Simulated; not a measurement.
## Calculated electrostatic potentials at the O nuclei for BaSr₂P₂O₈

Cell: a computed structure from the Materials Project (it need not be an observed phase).

Space group R-3m:H (No. 166); a = 5.5352, c = 20.4239 Å, γ = 120.00°.

| site | Wyckoff | site symmetry | x | y | z |
| --- | --- | --- | --- | --- | --- |
| Ba | 3a | -3m | 0.0000 | 0.0000 | 0.0000 |
| Sr | 6c | 3m | 0.0000 | 0.0000 | 0.7907 |
| P | 6c | 3m | 0.0000 | 0.0000 | 0.5900 |
| O6 | 6c | 3m | 0.0000 | 0.0000 | 0.6661 |
| O8 | 18h | .m | 0.1533 | 0.8467 | 0.5639 |

One atom of each set is listed; the run and its k-mesh use a cell of 13 atoms with edges of 7.52, 7.52, 7.52 Å.

Level of theory: DFT, PBE, plane waves and PAW, scalar-relativistic, 420 eV cutoff, Γ-centred 5×5×5 k-points, Fermi–Dirac smearing 0.02 eV.

The potential at a nucleus is that of all electrons and the other nuclei. A higher potential binds the core electrons more strongly, so differences between sites of one element are the initial-state part of core-level shifts.

**Question.** Rank the O sites by the potential at the nucleus, lowest first, and give each against the lowest.
A. O8: 1 P at 1.56 Å; also 1 Ba at 2.72 Å, 3 Sr at 2.78–2.80 Å
B. O6: 1 P at 1.55 Å; also 1 Sr at 2.54 Å, 3 Ba at 3.20 Å

**Answer.** B (0.00 V), A (0.23 V).

The run behind this (13 atoms in its input) needed 28 s of wall time on one thread of Intel Xeon Platinum 8375C (Ice Lake). Command: `dft run input.yaml --threads 1 --pin off --max-ram 2560MiB --backend cpu --events-out ev --progress --plain --runs-dir out`. The host was shared, so the time is rough. The program was a development build.
